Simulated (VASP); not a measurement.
# Compounds in the zincblende structure: response to an epitaxial strain

PBE, relaxations at fixed in-plane lattice, VASP 6.6.1. Cutoff, mesh and other numerical settings are chosen for each system.

| System | k mesh | d ln c / d ln a, c relaxed at each in-plane lattice | Biaxial modulus (GPa) |
|---|---|---|---|
| MgS | 6 × 6 × 6 | -1.38 | 52 |
| GaAs | 6 × 6 × 6 | -0.83 | 105 |
| InAs | 5 × 5 × 5 | -1.07 | 68 |
| BeSe | 6 × 6 × 6 | -0.77 | 139 |
| MgTe | 5 × 5 × 5 | -1.31 | 35 |
| AgI | 5 × 5 × 5 | -1.55 | 18 |

## Input for InAs

INCAR.step1:
```
ALGO = Normal
EDIFF = 1E-8
EDIFFG = -0.002
ENCUT = 450
IBRION = 2
ISIF = 3
ISMEAR = 0
KPAR = 4
LASPH = T
LCHARG = F
LREAL = F
LWAVE = F
NELM = 100
NSW = 60
POTIM = 0.5
PREC = Accurate
SIGMA = 0.05
```

INCAR.step2, as INCAR.step1 but for:
```
- EDIFFG = -0.002
+ EDIFFG = -5E-4
+ LATTICE_CONSTRAINTS = .FALSE. .FALSE. .TRUE.
```

KPOINTS:
```
Automatic mesh
0
Gamma
  5 5 5
  0 0 0
```

POSCAR.step1:
```
InAs
1.0
    6.0360000000      0.0000000000      0.0000000000
    0.0000000000      6.0360000000      0.0000000000
    0.0000000000      0.0000000000      6.0360000000
In As
4 4
Direct
    0.0000000000      0.0000000000      0.0000000000
    0.0000000000      0.5000000000      0.5000000000
    0.5000000000      0.0000000000      0.5000000000
    0.5000000000      0.5000000000      0.0000000000
    0.2500000000      0.2500000000      0.2500000000
    0.2500000000      0.7500000000      0.7500000000
    0.7500000000      0.2500000000      0.7500000000
    0.7500000000      0.7500000000      0.2500000000
```

POSCAR.step2:
```
InAs
1.0
    6.1896860513      0.0000000000      0.0000000000
    0.0000000000      6.1896860513      0.0000000000
    0.0000000000      0.0000000000      6.1896860513
In As
4 4
Direct
    0.0000000000      1.0000000000      1.0000000000
    0.0000000000      0.5000000000      0.5000000000
    0.5000000000      0.0000000000      0.5000000000
    0.5000000000      0.5000000000      0.0000000000
    0.2500000000      0.2500000000      0.2500000000
    0.2500000000      0.7500000000      0.7500000000
    0.7500000000      0.2500000000      0.7500000000
    0.7500000000      0.7500000000      0.2500000000
```

POSCAR.step4:
```
InAs
1.0
    6.0658923303      0.0000000000      0.0000000000
    0.0000000000      6.0658923303      0.0000000000
    0.0000000000      0.0000000000      6.1896860513
In As
4 4
Direct
    0.0000000000      1.0000000000      1.0000000000
    0.0000000000      0.5000000000      0.5000000000
    0.5000000000      0.0000000000      0.5000000000
    0.5000000000      0.5000000000      0.0000000000
    0.2500000000      0.2500000000      0.2500000000
    0.2500000000      0.7500000000      0.7500000000
    0.7500000000      0.2500000000      0.7500000000
    0.7500000000      0.7500000000      0.2500000000
```

POSCAR.step6:
```
InAs
1.0
    6.1277891908      0.0000000000      0.0000000000
    0.0000000000      6.1277891908      0.0000000000
    0.0000000000      0.0000000000      6.1896860513
In As
4 4
Direct
    0.0000000000      1.0000000000      1.0000000000
    0.0000000000      0.5000000000      0.5000000000
    0.5000000000      0.0000000000      0.5000000000
    0.5000000000      0.5000000000      0.0000000000
    0.2500000000      0.2500000000      0.2500000000
    0.2500000000      0.7500000000      0.7500000000
    0.7500000000      0.2500000000      0.7500000000
    0.7500000000      0.7500000000      0.2500000000
```

POSCAR.step8:
```
InAs
1.0
    6.2515829119      0.0000000000      0.0000000000
    0.0000000000      6.2515829119      0.0000000000
    0.0000000000      0.0000000000      6.1896860513
In As
4 4
Direct
    0.0000000000      1.0000000000      1.0000000000
    0.0000000000      0.5000000000      0.5000000000
    0.5000000000      0.0000000000      0.5000000000
    0.5000000000      0.5000000000      0.0000000000
    0.2500000000      0.2500000000      0.2500000000
    0.2500000000      0.7500000000      0.7500000000
    0.7500000000      0.2500000000      0.7500000000
    0.7500000000      0.7500000000      0.2500000000
```

POSCAR.step10:
```
InAs
1.0
    6.3134797724      0.0000000000      0.0000000000
    0.0000000000      6.3134797724      0.0000000000
    0.0000000000      0.0000000000      6.1896860513
In As
4 4
Direct
    0.0000000000      1.0000000000      1.0000000000
    0.0000000000      0.5000000000      0.5000000000
    0.5000000000      0.0000000000      0.5000000000
    0.5000000000      0.5000000000      0.0000000000
    0.2500000000      0.2500000000      0.2500000000
    0.2500000000      0.7500000000      0.7500000000
    0.7500000000      0.2500000000      0.7500000000
    0.7500000000      0.7500000000      0.2500000000
```

Commands (each step's output is kept before the next begins):
```
cat potpaw_PBE.64/In_d/POTCAR potpaw_PBE.64/As/POTCAR > POTCAR
cp INCAR.step1 INCAR
cp POSCAR.step1 POSCAR
mpirun -np 4 vasp_std > vasp.out
# POSCAR: the relaxed cell with a and b scaled by 1
cp INCAR.step2 INCAR
cp POSCAR.step2 POSCAR
mpirun -np 4 vasp_std > vasp.out
cp CONTCAR POSCAR
mpirun -np 4 vasp_std > vasp.out
# POSCAR: the relaxed cell with a and b scaled by 0.98
cp POSCAR.step4 POSCAR
mpirun -np 4 vasp_std > vasp.out
cp CONTCAR POSCAR
mpirun -np 4 vasp_std > vasp.out
# POSCAR: the relaxed cell with a and b scaled by 0.99
cp POSCAR.step6 POSCAR
mpirun -np 4 vasp_std > vasp.out
cp CONTCAR POSCAR
mpirun -np 4 vasp_std > vasp.out
# POSCAR: the relaxed cell with a and b scaled by 1.01
cp POSCAR.step8 POSCAR
mpirun -np 4 vasp_std > vasp.out
cp CONTCAR POSCAR
mpirun -np 4 vasp_std > vasp.out
# POSCAR: the relaxed cell with a and b scaled by 1.02
cp POSCAR.step10 POSCAR
mpirun -np 4 vasp_std > vasp.out
cp CONTCAR POSCAR
mpirun -np 4 vasp_std > vasp.out
```

Run times: 6 timed runs behind this took 3.3 to 19 min of wall time each (median 9.7 min), on 4 MPI ranks of various AMD EPYC and Intel Xeon processors. The hosts were shared, so the times are rough.
